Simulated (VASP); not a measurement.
## CsI (strained measured structure), PBE single-point calculation: the unnamed code's output and VASP's

```yaml
crystal:
  lattice:
    - [4.60808, 0.00000, 0.00000]
    - [0.00000, 4.83204, 0.00000]
    - [0.00000, 0.00000, 4.60808]
  atoms:
    - { symbol: Cs, position: [0.00000, 0.00000, 0.00000] }
    - { symbol: I, position: [0.50000, 0.50000, 0.50000] }
```

The unnamed code printed

```
SCF 1 converged in 6 iterations: F = -13186.744818 eV  dr2 = 7.07e-11
  greatest PAW one-centre occupation: 0.999 electrons in one spin orbital (limit 2), on the I atom at site 1 (counted from 0), in its partial waves of l = 2
NSCF: frozen V_eff on 5 k-points
SCF converged after 6 iterations
Free energy (F): -13186.744818 eV
Harris-Foulkes:  -13186.744818 eV  (|F-HF|=1.24e-10)
Internal energy: -13186.744818 eV  (E = F + TS)
E sigma→0 (E₀):  -13186.744818 eV
Fermi energy:    5.194632 eV
--- Per-component energies (eV) ---
  E_band       = -450.755279
  E_kinetic    = 330.978997
  E_local      = -2531.635147  (includes V_loc(G=0)·N_el)
  E_nonlocal   = -60.122588
  E_hartree    = 1252.028135
  E_xc         = -302.652017
  E_vxc        = -255.391107  (∫ρ·V_xc dr)
  E_paw        = -9883.717257  (= ΣΔE_a)
  E_vpaw       = -438.641706  (= ΣTr[D̂ρ^β])
  E_aug_tail   = -0.000005  (compensation charges beyond the density's cutoff)
  E_ewald      = -1991.624936
  E_smearing   = -0.000000  (= −TS)
  E_closure    = -0.000000  (closes the sum)
  Σ components = -13186.744818   (vs F -13186.744818, Δ=0.00e0)
--- Forces (eV/Å), atoms counted from 1 ---
  atom   1  Cs    -0.00000000     0.00000000     0.00000000
  atom   2  I     -0.00000000     0.00000000     0.00000000
  max |Σ_I F_I| component: 8.68e-30 eV/Å
--- Stress (GPa, compression-positive) ---
        0.169832       0.000000       0.000000
        0.000000      -0.626577       0.000000
        0.000000       0.000000       0.169832
  P = ⅓ Tr σ = -0.0956 GPa (-0.956 kbar)
--- Band table (eV; the first three rows and the last of 40) ---
  k-point 0: bands = ["-39.4995", "-39.4983", "-39.4983", "-39.4912", "-39.4902", "-17.1503", "-7.2060", "-3.8841", "-3.8482", "-3.8482", "3.1202", "3.3123", "3.3123", "6.9625", "7.6071", "7.6741", "10.8534"]
  k-point 1: bands = ["-39.4994", "-39.4983", "-39.4983", "-39.4912", "-39.4901", "-17.1451", "-7.2019", "-3.8970", "-3.8700", "-3.8361", "2.8774", "3.0911", "3.2954", "7.4715", "7.8179", "8.2221", "10.7404"]
  k-point 2: bands = ["-39.4994", "-39.4983", "-39.4983", "-39.4912", "-39.4901", "-17.1347", "-7.1955", "-3.9846", "-3.8416", "-3.8115", "2.2195", "3.0302", "3.2592", "8.1739", "8.6916", "9.3766", "10.7262"]
  k-point 39: bands = ["-39.4993", "-39.4983", "-39.4983", "-39.4913", "-39.4899", "-17.1001", "-6.9801", "-4.0997", "-4.0997", "-4.0025", "2.1932", "2.1932", "2.2500", "10.1691", "10.3505", "10.3505", "10.6161"]
```

Datasets and cutoffs are each program's own. VASP's cell holds 16 valence electrons and the unnamed code's 26. The unnamed code's stress includes a Pulay correction; VASP's doesn't.

Problem. What does VASP give for the same cell and level of theory?

Solution. gap between bands v and c 3.55 eV; least direct gap 3.64 eV; pressure -0.1 GPa.

From OUTCAR

```
k-points           NKPTS =     40   k-points in BZ     NKDIM =     40   number of bands    NBANDS=     15

   NELECT =      16.0000    total number of electrons

   dimension x,y,z NGX =    36 NGY =   36 NGZ =   36
   dimension x,y,z NGXF=    72 NGYF=   72 NGZF=   72

  energy-cutoff  :      520.00
  volume of cell :      102.61
      direct lattice vectors                 reciprocal lattice vectors
     4.608083176  0.000000000  0.000000000     0.217009972  0.000000000  0.000000000
     0.000000000  4.832036018  0.000000000     0.000000000  0.206952100  0.000000000
     0.000000000  0.000000000  4.608083176     0.000000000  0.000000000  0.217009972

 k-points in reciprocal lattice and weights: KPOINTS created by Atomic Simulation Env
   0.00000000  0.00000000  0.00000000       0.005
   0.16666667  0.00000000  0.00000000       0.019
   0.33333333  0.00000000  0.00000000       0.019
   0.50000000  0.00000000  0.00000000       0.009
   0.00000000  0.16666667  0.00000000       0.009
   0.16666667  0.16666667  0.00000000       0.037
   0.33333333  0.16666667  0.00000000       0.037
   0.50000000  0.16666667  0.00000000       0.019
   ...

 E-fermi :   0.9442

 k-point     1 :       0.0000    0.0000    0.0000
  band No.  band energies     occupation
      1     -20.1117      2.00000
      2     -10.1529      2.00000
      3      -6.8415      2.00000
      4      -6.8065      2.00000
      5      -6.8065      2.00000
      6       0.1751      2.00000
      7       0.3669      2.00000
      8       0.3669      2.00000
      9       4.0085      0.00000
     10       4.6525      0.00000
     11       4.7190      0.00000
     12       7.8915      0.00000
     13       7.8915      0.00000
     14       8.1984      0.00000
     15      10.1067      0.00000

 k-point     2 :       0.1667    0.0000    0.0000
  band No.  band energies     occupation
      1     -20.1066      2.00000
      2     -10.1489      2.00000
      3      -6.8551      2.00000
      4      -6.8275      2.00000
      5      -6.7944      2.00000
      6      -0.0697      2.00000
      7       0.1451      2.00000
      8       0.3493      2.00000
      9       4.5176      0.00000
     10       4.8649      0.00000
     11       5.2719      0.00000
     12       7.7917      0.00000
     13       8.0139      0.00000
     14       8.0467      0.00000
     15       9.3449      0.00000

 k-point     3 :       0.3333    0.0000    0.0000
  band No.  band energies     occupation
      1     -20.0962      2.00000
      2     -10.1425      2.00000
      3      -6.9425      2.00000
      4      -6.7992      2.00000
      5      -6.7699      2.00000
      6      -0.7294      2.00000
      7       0.0827      2.00000
      8       0.3116      2.00000
      9       5.2233      0.00000
     10       5.7377      0.00000
     11       6.4300      0.00000
     12       7.7843      0.00000
     13       7.9222      0.00000
     14       7.9632      0.00000
     15       8.3178      0.00000

 k-point     4 :       0.5000    0.0000    0.0000
  band No.  band energies     occupation
      1     -20.0909      2.00000
      2     -10.1403      2.00000
      3      -6.9813      2.00000
      4      -6.7848      2.00000
      5      -6.7575      2.00000
      6      -1.0016      2.00000
      7       0.0502      2.00000
      8       0.2915      2.00000
      9       5.6202      0.00000
     10       6.5704      0.00000
     11       6.8903      0.00000
     12       7.2565      0.00000
     13       7.9430      0.00000
     14       7.9644      0.00000
     15       8.5214      0.00000

 k-point     5 :       0.0000    0.1667    0.0000
  band No.  band energies     occupation
      1     -20.1087      2.00000
      2     -10.1579      2.00000
      3      -6.8553      2.00000
      4      -6.7976      2.00000
      5      -6.7976      2.00000
      6      -0.1873      2.00000
      7       0.3373      2.00000
      8       0.3373      2.00000
      9       4.5774      0.00000
     10       4.8587      0.00000
     11       5.0750      0.00000
     12       7.8968      0.00000
     13       7.8968      0.00000
     14       8.2955      0.00000
     15       9.1261      0.00000

 k-point     6 :       0.1667    0.1667    0.0000
  band No.  band energies     occupation
      1     -20.1036      2.00000
      2     -10.1457      2.00000
      3      -6.8943      2.00000
      4      -6.8180      2.00000
      5      -6.7863      2.00000
      6      -0.2399      2.00000
      7       0.0586      2.00000
      8       0.3372      2.00000
      9       4.9223      0.00000
     10       5.1133      0.00000
     11       5.4953      0.00000
     12       7.5441      0.00000
     13       7.7317      0.00000
     14       8.4977      0.00000
     15       9.4580      0.00000

 ...

  Total        0.1244928     -0.3855271      0.1244928      0.0000000      0.0000000      0.0000000
  in kB        1.9439452     -6.0199751      1.9439452      0.0000000      0.0000000      0.0000000
  external PRESSURE =      -0.7106949 kB  Pullay stress =       0.0000000 kB

 POSITION                                       TOTAL-FORCE (eV/Angst)
 -----------------------------------------------------------------------------------
      0.00000      0.00000      0.00000         0.000000      0.000000      0.000000
      2.30404      2.41602      2.30404         0.000000      0.000000      0.000000
 -----------------------------------------------------------------------------------
    total drift:                               -0.000000      0.000000      0.000000

  FREE ENERGIE OF THE ION-ELECTRON SYSTEM (eV)
  ---------------------------------------------------
  free  energy   TOTEN  =        -5.4346973022 eV

  energy  without entropy=       -5.4346973022  energy(sigma->0) =       -5.43469730
```

The PBE single point behind this (2 atoms in its input) took 53 s on one MPI rank of Intel Xeon Platinum 8488C. Launch command: `mpirun -np 1 vasp_std`. The host was shared with other jobs, which can slow a run.
